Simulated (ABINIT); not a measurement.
Runs of ABINIT 10.8.3 (patched build) on SiC (Moissanite 3C). Symmetry: F-43m, No. 216, cubic system. Conventional cell: a = 4.358 Å, b = 4.358 Å, c = 4.358 Å, α = 90.00°, β = 90.00°, γ = 90.00°. Around Si (site symmetry -43m) lie 4 C at 1.89 Å. C (site symmetry -43m) has 4 Si at 1.89 Å as nearest neighbours. 

```csv
task,level,potentials or basis,cutoff (eV),fine-grid cutoff,gap on the mesh (eV),pressure (GPa),V0 of scaled cells (Å³/atom),B0 (GPa)
band structure,RPBE,PseudoDojo NC SR PBE v0.4.1 standard,1116,-,1.42,4.1,-,-
equation of state,LDA-PZ,JTH PAW LDA v2.0,544,1088.46 eV,-,-,10.14,229
equation of state,PW91,JTH PAW PBE v2.0,544,1088.46 eV,-,-,10.47,213
band structure,LDA-PZ,PseudoDojo NC SR LDA v0.4.1 standard,1116,-,1.32,(b),-,-
equation of state,WC,PseudoDojo NC SR PBEsol v0.4.1 standard,1116,-,-,-,(c),220
equation of state,revPBE+D3(BJ),JTH PAW PBE v2.0,544,1088.46 eV,-,-,10.14,229
band structure,r2SCAN,SPMS NC PBE v1.0,1088,-,1.61,3.6,-,-
band structure,r2SCAN,PseudoDojo NC SR PBE v0.4.1 standard,1333,-,1.61,3.6,-,-
band structure,LDA-PZ,JTH PAW LDA v2.0,544,1088.46 eV,1.31,-4.4,-,-
band structure,SCAN,SG15 NC PBE v1.2,1333,-,1.69,1.2,-,-
band structure,RPBE,JTH PAW PBE v2.0,544,1088.46 eV,1.38,(a),-,-
band structure,PW91,PseudoDojo NC SR PBE v0.4.1 standard,1116,-,1.40,3.6,-,-
```

Alike in all rows: no spin polarisation; cell as given; k mesh 10 × 10 × 10; smearing fermi-dirac 0.05 eV.

Task: Fill in the values left out.

Result: (a) 5.7; (b) -4.7; (c) 10.37.

Caveats: the potentials were made for another functional, which shifts forces and pressure (some runs); pressures at fixed basis lie under the slope of the energies (some runs); the PAW data sets were made with another functional, which shifts forces and pressure a little (some runs); a meta-GGA on norm-conserving files made for a GGA shifts volumes by about 1 % (some runs); a meta-GGA on potentials with a model core is unreliable (some runs).

Runs at the PBE level aren't shown here.

Time and hardware: 12 timed runs behind this (inputs of 2 atoms) took 13 s to 6.8 min of wall time each (median 29 s), on one thread of AMD EPYC 9R45 (Zen 5). Of these: LDA-PZ equation of state, 16 s; RPBE band structure (2 runs), 14 to 22 s each; revPBE+D3(BJ) equation of state, 27 s; PW91 band structure, 39 s; WC equation of state, 55 s; r2SCAN band structure (2 runs), 4.5 to 6.8 min each. Launch command: `abinit run.abi > log 2>&1`. The times give a sense of scale, and aren't a controlled comparison. The hosts were shared, so the times are rough.
